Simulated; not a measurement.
# Could ScB₂ exist in this structure?

Plane-wave DFT with scalar-relativistic PAW potentials. The crystal relaxes under PBE to P6/mmm with a = 3.143 Å, c = 3.522 Å, 10.05 Å³/atom. No spin polarisation.

```cif
data_structure
_symmetry_space_group_name_H-M 'P6/mmm'
_symmetry_Int_Tables_number 191
_cell_length_a 3.1432
_cell_length_b 3.1432
_cell_length_c 3.5222
_cell_angle_alpha 90.000
_cell_angle_beta 90.000
_cell_angle_gamma 120.000
_cell_volume 30.14
loop_
_atom_site_label
_atom_site_type_symbol
_atom_site_symmetry_multiplicity
_atom_site_Wyckoff_symbol
_atom_site_fract_x
_atom_site_fract_y
_atom_site_fract_z
_atom_site_occupancy
Sc1 Sc 1 a 0.00000 0.00000 0.00000 1
B1 B 2 d 0.33333 0.66667 0.50000 1
```

Test it against the elements, against displacements at the zone centre and against strain.

- Energy over the elements: -0.843 eV/atom (PBE, standard states in the same functional, gases uncorrected)
- Optical modes at Γ: all 6 real, 425 to 778 cm⁻¹ (PBEsol, no gap at this level, so no LO-TO term)
- Least eigenvalue of the elastic tensor: 194 GPa (PBEsol, smearing 0.15 eV on a cell relaxed with it; where the run has no gap this value hangs on mesh and smearing)

It passes all three tests. So it is a local minimum against everything tried and bound against the elements. Modes at other wave vectors, other structures and decomposition into other compounds weren't tested here. The modes and the tensor belong to cells relaxed at their own level (9.83 Å³/atom for the tensor), not to the cell shown.

Run times: 7 timed runs behind this took 0.59 s to 4.6 min of wall time each (median 11 s), on 1 to 8 threads of Arm Neoverse V1 or Arm Neoverse V2 (where recorded). Among them: PBE cell relaxation (3 atoms), 29 s on one thread; PBEsol phonon run, 71 s on one thread; PBEsol elastic-constant run (3 atoms), 4.6 min on one thread. The times give a sense of scale, and aren't a controlled comparison. Some hosts were shared with other jobs. The program was a development build.
